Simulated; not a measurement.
## Relaxing Sn2Pt

The calculation used an electronic-structure code, DFT PBE, scalar-relativistic, plane waves, PAW. Settings: 420 eV cutoff, 8×8×6 k-mesh, Gaussian smearing of 0.10 eV, no spin polarisation.

What was changed: biaxial strain in the a-b plane, c and atoms relaxed: +1.5 %.

Spin–orbit coupling is left out, which can shift energies with elements as heavy as these.

Command:

```bash
dft run input.yaml --threads 1 --pin off --max-ram 1331MiB --backend cpu --events-out ev --progress --plain --runs-dir out
```

Input:

```yaml
crystal:
  lattice:
    - [3.3258965646, 3.3258965646, 0.0]
    - [-3.3258965646, 3.3258965646, 0.0]
    - [0.0, 0.0, 6.4945093509]
  atoms:
    - { symbol: Sn, position: [0.0, 0.5, 0.75] }
    - { symbol: Sn, position: [0.5, 0.0, 0.75] }
    - { symbol: Sn, position: [0.5, 0.0, 0.25] }
    - { symbol: Sn, position: [0.0, 0.5, 0.25] }
    - { symbol: Pt, position: [0.0, 0.0, 0.0] }
    - { symbol: Pt, position: [0.5, 0.5, 0.5] }
basis:
  ecutwfc: 420
kpoints:
  mp_grid: { grid: [8, 8, 6] }
hamiltonian:
  xc: pbe
scf:
  occupations: { method: gaussian, width: 0.1 }
output:
  forces: true
  stress: true
  eigenvalues: true
relax:
  adjacent_minimum: "off"
  f_tol: 0.008
  max_steps: 40
  cell: { stress_tol: 0.015, fix: [a, b, gamma] }
```

F is the free energy. Steps run on the plane waves of an earlier cell, but the last one, and at times one on the way, on a freshly chosen basis, so a repeated geometry can differ a little in energy. The held parts of the cell keep their stress, so P needn't end at zero.

Steps:

```csv
step,F − F(1) (eV),largest force component (eV/Å),V (Å³/atom),P (GPa)
1,0.0000,0.000,23.947,-1.86
2,-0.0007,0.000,23.735,-1.08
3,-0.0016,0.000,23.837,-1.46
4,-0.0013,0.000,23.837,-1.46
```

Relaxed structure:

```cif
data_structure
_symmetry_space_group_name_H-M 'P 1'
_symmetry_Int_Tables_number 1
_cell_length_a 4.7035
_cell_length_b 4.7035
_cell_length_c 6.4647
_cell_angle_alpha 90.000
_cell_angle_beta 90.000
_cell_angle_gamma 90.000
_cell_volume 143.02
loop_
_atom_site_label
_atom_site_type_symbol
_atom_site_fract_x
_atom_site_fract_y
_atom_site_fract_z
_atom_site_occupancy
Sn1 Sn 0.00000 0.50000 0.75000 1
Sn2 Sn 0.50000 0.00000 0.75000 1
Sn3 Sn 0.50000 0.00000 0.25000 1
Sn4 Sn 0.00000 0.50000 0.25000 1
Pt1 Pt 0.00000 0.00000 0.00000 1
Pt2 Pt 0.50000 0.50000 0.50000 1
```

It takes space group I4/mmm (No. 139, tetragonal). The conventional cell has a = 4.704 Å, b = 4.704 Å, c = 6.465 Å, α = 90.00°, β = 90.00°, γ = 90.00°. Sn (site symmetry -4m2) is surrounded by 4 Pt at 2.85 Å and 6 Sn at 3.23 to 3.33 Å. Around Pt (site symmetry 4/mmm) lie 8 Sn at 2.85 Å.

The run converged. The run took roughly 40 core-seconds.